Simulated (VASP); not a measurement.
Here is a VASP 6.6.1 calculation.

File INCAR:

```
SYSTEM = Sr2SnO4
ALGO = Normal
EDIFF = 1E-7
ENCUT = 520
GGA = PE
ISIF = 2
ISMEAR = -1
LASPH = .TRUE.
LCHARG = .FALSE.
LREAL = .FALSE.
LWAVE = .FALSE.
NBANDS = 38
NELM = 60
PREC = Accurate
SIGMA = 0.05
```

The input KPOINTS:

```
k-points
0
G
  9 9 9
  0 0 0
```

File POSCAR:

```
Sr2SnO4
1.0
   -2.0185000000      2.0185000000      6.2650000000
    2.0185000000     -2.0185000000      6.2650000000
    2.0185000000      2.0185000000     -6.2650000000
Sn Sr O
1 2 4
Direct
    0.0125040000     -0.0071170000     -0.0008320000
    0.6365970000      0.6309830000     -0.0210410000
    0.3480010000      0.3719560000      0.0095390000
    0.4970120000      0.0038160000      0.5084580000
   -0.0111860000      0.4951610000      0.4832630000
    0.8479000000      0.8390210000     -0.0024240000
    0.1532540000      0.1502530000     -0.0030000000
```

Potentials or basis: VASP PAW PBE potentials, release 64 (Sn_d, Sr_sv, O).

Command:

```console
$ cat potpaw_PBE.64/Sn_d/POTCAR potpaw_PBE.64/Sr_sv/POTCAR potpaw_PBE.64/O/POTCAR > POTCAR
$ mpirun -np 1 vasp_std > vasp.out
```

Question: What does it give for the band gap on the k mesh?

Answer: 3.35 eV, indirect (least direct gap 3.78 eV).

Question: Estimate the largest force.

Answer: 4.410 eV/Å.

Question: Predict the pressure.

Answer: 11.6 GPa.

Forces on the atoms (eV/Å):
```
Sn   0.579 -0.974 -2.419
Sr   0.099  0.164  0.265
Sr  -0.297  0.128 -0.117
O   -0.115  0.551  0.244
O   -0.212  0.117  0.076
O   -0.101  0.002 -2.460
O    0.047  0.011  4.410
```

Caveat: spin-orbit coupling is left out, which moves the levels of the heavy elements; an odd mesh through Γ misses points on the zone boundary, where band edges often lie.

Timing: the PBE single point behind this (7 atoms in its input) needed 55 min (wall time) on one MPI rank of Intel Xeon Platinum 8488C (Sapphire Rapids). The host was shared with other jobs, which can slow a run.
